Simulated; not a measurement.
LaS: the effect of target pressure

Crystal: LaS.

```xyz
2
Lattice="0.0000 2.9270 2.9270 2.9270 0.0000 2.9270 2.9270 2.9270 0.0000" Properties=species:S:1:pos:R:3 pbc="T T T"
La    0.0000    0.0000    0.0000
S     2.9270    2.9270    2.9270
```

Alike in all runs:

| Property | Result |
| --- | --- |
| Program | unnamed code |
| Task | relaxation of cell and atoms |
| Functional | r2SCAN |
| Potentials or basis | built-in PAW |
| Cutoff | 500 eV (not typed: the program's choice for these potentials) |
| k mesh | 8 × 8 × 8 |
| Occupations | fermi-dirac, width 0.05 eV |
| Spin | no spin polarisation |

Each run relaxes the cell or the atoms first.

Task: One run gave: relaxed volume 21.65 Å³/atom. Which target pressure did it use?
A. 5 GPa
B. 30 GPa
C. 0 GPa
D. 20 GPa
E. 2 GPa

Result: D.

```csv
target pressure,relaxed volume (Å³/atom)
0 GPa,25.54
2 GPa,24.97
5 GPa,24.22
10 GPa,23.20
20 GPa,21.65
30 GPa,20.49
```

Caveats: the magnetic or orbital state may not be the lowest; the plane-wave basis is chosen anew once the cell has moved, so the energies of steps on either side of that aren't comparable; the PAW data sets come from PBE, with cores solved anew for the run's functional, which leaves a small shift of forces and pressure; the volume moved by over 15 % (some runs).

Cost: 6 timed runs behind this (r2SCAN cell relaxation; inputs of 2 atoms) took 8.5 to 13 s of wall time each (median 11 s), on 2 threads of Arm Neoverse V2. Launch command: `dft run input.yaml --threads 2 --pin off --max-ram 5632MiB --backend cpu --events-out ev --progress --plain --runs-dir out`. The hosts were shared, and the program was a development build.
